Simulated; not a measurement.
CsCdF3 as a strained film

Theory: DFT PBE, scalar-relativistic, plane waves, PAW. (420 eV cutoff, 6×6×6 k-mesh, Gaussian smearing of 0.02 eV, no spin polarisation)

Starting point, cell and atoms relaxed:

```xyz
5
Lattice="4.5532 0.0000 0.0000 0.0000 4.5532 0.0000 0.0000 0.0000 4.5532" Properties=species:S:1:pos:R:3 pbc="T T T"
Cs    0.0000    0.0000    0.0000
Cd    2.2766    2.2766    2.2766
F     0.0000    2.2766    2.2766
F     2.2766    0.0000    2.2766
F     2.2766    2.2766    0.0000
```

The a-b plane is strained alike in both directions, as on a substrate, while c and the atoms relax within the symmetry that the strain leaves. Stress is positive in compression; energies are free energies at the smearing used, per atom.

```csv
strain (%),c (Å),σ in plane (GPa),ΔE (meV/atom)
-3.0,4.6682,3.59,11.96
-2.0,4.6277,2.26,5.13
-1.0,4.5899,1.08,1.27
+0.0,4.5532,0.03,0.00
+1.0,4.5224,-0.93,1.05
+2.0,4.4922,-1.77,4.28
+3.0,4.4642,-2.53,9.40
```

Question: Get the biaxial modulus twice, from the stresses and from the energies of the innermost pair.

Answer: From stress: M = −Δσ/Δε = (1.08 − (-0.93)) / 0.020 = 100 GPa. Two in-plane directions each store σε/2, so the energy density is Mε²: M = (mean ΔE)/(V ε²) = 1.16 meV / (18.879 Å³ × 0.010²) × 0.16022 GPa Å³/meV = 98 GPa. The two agree.

Question: How well does Mε², with M from the stresses, predict the outermost points?

Answer: 10.6 meV predicted against 12.0 computed at -3.0 %; 10.6 meV predicted against 9.4 computed at +3.0 %. Compression costs more than stretching, the usual sign of bonds that stiffen as they shorten.

Question: How does c respond, and up to what thickness can a film with 1 % or 2 % misfit stay coherent on a thick substrate?

Answer: c answers with ε_c = −0.74 ε. In an isotropic solid that ratio is 2ν/(1 − ν), so ν = r/(2 + r) = 0.27. A film of thickness h stores Mε²h per area, 10.0 mJ/m² per nm at 1 %. The Matthews–Blakeslee balance for pure edge misfit dislocations, h = b/(8πf(1 + ν)) × (ln(h/b) + 1), with b taken as the in-plane vector a = 4.55 Å, solved by iteration, gives 4.8 nm at f = 1 % and 1.6 nm at 2 %. This is an isotropic estimate in which the moduli cancel; the real Burgers vector, glide system, anisotropy and slow kinetics can shift it by a factor of a few, mostly upward.

Symmetry holds off the tilts and polar distortions that many cubic perovskites undergo.

Run times: 14 of the runs behind this (inputs of 5 atoms) took 1.5 to 24 s of wall time each (median 10 s), on one thread of Intel Xeon 6975P-C (Granite Rapids) or Intel Xeon Platinum 8488C (Sapphire Rapids). Among them: PBE single point, 1.5 s; PBE cell relaxation (6 runs), 16 to 24 s each. Launch command: `dft run input.yaml --threads 1 --pin off --max-ram 2560MiB --backend cpu --events-out ev --progress --plain --runs-dir out`. This isn't a like-for-like benchmark. The hosts were shared, so the times are rough. The program was a development build.
